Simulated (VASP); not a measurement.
# Na₂S, self-consistent run: which settings are enough?

Na₂S, Fm-3m (no. 225), 3 atoms in the cell. LAK; PAW potentials S, Na_pv (PBE set). VASP 6.6.1.

Wanted: energy within 0.2 meV/atom; levels at the zone centre within 0.003 eV.

What the run is for: comparing ways to start.

Levels at the zone centre: counted from the valence top at that point.

POSCAR:
```
Na2S
1.0
    0.0000000000      3.2735000000      3.2735000000
    3.2735000000      0.0000000000      3.2735000000
    3.2735000000      3.2735000000      0.0000000000
S Na
1 2
Direct
    0.0000000000      0.0000000000      0.0000000000
    0.7500000000      0.7500000000      0.7500000000
    0.2500000000      0.2500000000      0.2500000000
```

## How the run starts

| How the run starts | Energy less reference (meV/atom) | Levels at the zone centre, largest deviation (eV) | Time (s) |
|---|---|---|---|
| from scratch: 27 SCF iterations | 0.00 | 0.0000 | 86 |
| PBE orbitals (WAVECAR): 13 + 11 SCF iterations (time of both runs) | 0.00 | 0.0014 | 54 |
| PBE density (CHGCAR): 13 + 23 SCF iterations (time of both runs) | 0.00 | 0.0001 | 88 |
| loose PBE orbitals: 9 + 17 SCF iterations (time of both runs) | 0.00 | 0.0000 | 57 |

Chosen: PBE orbitals (WAVECAR): 13 + 11 SCF iterations (time of both runs), the fastest of those that stay within half of the tolerance.

## All choices together

| Input | Energy less reference (meV/atom) | Levels at the zone centre, largest deviation (eV) | Time (s) |
|---|---|---|---|
| chosen settings | 0.00 | 0.0014 | 54 |
| reference settings throughout | 0.00 | 0.0000 | 86 |

The tolerance is met.

Values of the reference run: Levels at the zone centre: 0, 0, 3.257 eV from the valence top at Gamma.

## The input

INCAR.step1:
```
SYSTEM = Na2S
ISMEAR = 0
SIGMA = 0.03
LWAVE = .TRUE.
LCHARG = .TRUE.
ISIF = 2
PREC = Accurate
LASPH = .TRUE.
LREAL = .FALSE.
ALGO = Normal
EDIFF = 1E-5
NELM = 120
GGA_COMPAT = .FALSE.
ENCUT = 440
EFERMI = MIDGAP
GGA = PE
```

INCAR.step2:
```
SYSTEM = Na2S
METAGGA = LAK
ISMEAR = 0
SIGMA = 0.03
LWAVE = .FALSE.
LCHARG = .FALSE.
ISIF = 2
PREC = Accurate
LASPH = .TRUE.
LREAL = .FALSE.
ALGO = Normal
EDIFF = 1E-6
NELM = 120
GGA_COMPAT = .FALSE.
ENCUT = 440
EFERMI = MIDGAP
LMIXTAU = .TRUE.
ISTART = 1
```

KPOINTS:
```
k-points
0
Gamma
  6 6 6
```

Commands (each step's output is kept before the next begins):
```
cat potpaw_PBE.64/S/POTCAR potpaw_PBE.64/Na_pv/POTCAR > POTCAR
cp INCAR.step1 INCAR
mpirun -np 1 vasp_std > vasp.out
cp INCAR.step2 INCAR
mpirun -np 1 vasp_std > vasp.out
```

The chosen input took VASP 6.6.1 54 s on 1 core (Intel Xeon Platinum 8488C (Sapphire Rapids)), a shared host.
